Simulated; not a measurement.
Computed properties of SrIF (P4/nmm)

All numbers come from an electronic-structure code. Calculated for a static, non-magnetic cell.

The cell is SrIF (P4/nmm) from a database of computed structures; cell and atoms were relaxed with r2SCAN+rVV10. It is tetragonal, P4/nmm (No. 129); a = 4.247 Å, c = 8.768 Å in the conventional setting, 26.36 Å³ an atom. Around Sr lie 4 F at 2.50 Å and 4 I at 3.40 Å; around I lie 4 Sr at 3.40 Å; around F lie 4 Sr at 2.50 Å.

```
CELL_PARAMETERS angstrom
4.24693 0.00000 0.00000
0.00000 4.24693 0.00000
0.00000 0.00000 8.76765
ATOMIC_POSITIONS crystal
Sr 0.50000 0.00000 0.15065
Sr 0.00000 0.50000 0.84935
I 0.50000 0.00000 0.66783
I 0.00000 0.50000 0.33217
F 0.50000 0.50000 0.00000
F 0.00000 0.00000 0.00000
```

Relaxed lattice by functional, symmetry kept:

| functional | k mesh | a (Å) | c (Å) | volume (Å³/atom) |
| --- | --- | --- | --- | --- |
| PBE-D3(BJ) | 6×6×4 | 4.242 | 8.758 | 26.27 |
| r2SCAN+rVV10 | 6×6×4 | 4.247 | 8.768 | 26.36 |
| PBE-D4 | 6×6×4 | 4.246 | 8.836 | 26.54 |

Band edges at fixed r2SCAN+rVV10 geometry:

| level | k mesh | gap (eV) | kind | edges | least direct gap (eV) |
| --- | --- | --- | --- | --- | --- |
| LDA | 6×6×4 | 4.10 | direct | Γ | 4.10 |
| PBE | 6×6×4 | 4.46 | direct | Γ | 4.46 |
| PBE+SOC | 6×6×4 | 4.13 | direct | Γ | 4.13 |
| r2SCAN | 6×6×4 | 5.01 | direct | Γ | 5.01 |
| HSE06 | 4×4×2 | 5.53 | direct | Γ | 5.53 |
| DDH-PBE0 | 4×4×2 | 6.43 | direct | Γ | 6.43 |
| PBE0 | 4×4×2 | 6.23 | direct | Γ | 6.23 |
| Hartree-Fock | 4×4×2 | 11.64 | direct | Γ | 11.64 |

PBE: smearing of 0.02 eV; the others have fixed occupations.
Wave cutoffs: 420 eV, 500 eV (r2SCAN).

The HSE06 gap is direct at Γ: 5.53 eV. Spin-orbit coupling changes the PBE gap by -0.333 eV, to 4.13 eV.

r2SCAN covers 52 % of the step from PBE to HSE06, while HSE06 needs about 7 times r2SCAN's rough cost (on a coarser mesh). For gaps to 0.1 eV, spin-orbit coupling (up to 0.333 eV on PBE's least or direct gap) has to be included. Among these functionals the gap stays direct.

Only the levels marked +SOC include spin-orbit coupling.

Timing: 12 timed runs behind this (inputs of 6 atoms) needed 4 to 82 s of wall time each (median 40 s), on 4 threads of Arm Neoverse V1. For example: LDA single point, 4 s; PBE band structure, 6.9 s; PBE-D4 relaxation, 15 s; PBE-D3(BJ) relaxation, 24 s; HSE06 single point, 57 s; PBE0 single point, 57 s. Launch command: `dft run input.yaml --threads 4 --pin off --max-ram 5529MiB --backend cpu --events-out ev --progress --plain --runs-dir out`. The times give a sense of scale, and aren't a controlled comparison. The hosts were shared, so the times are rough. The program was a development build.
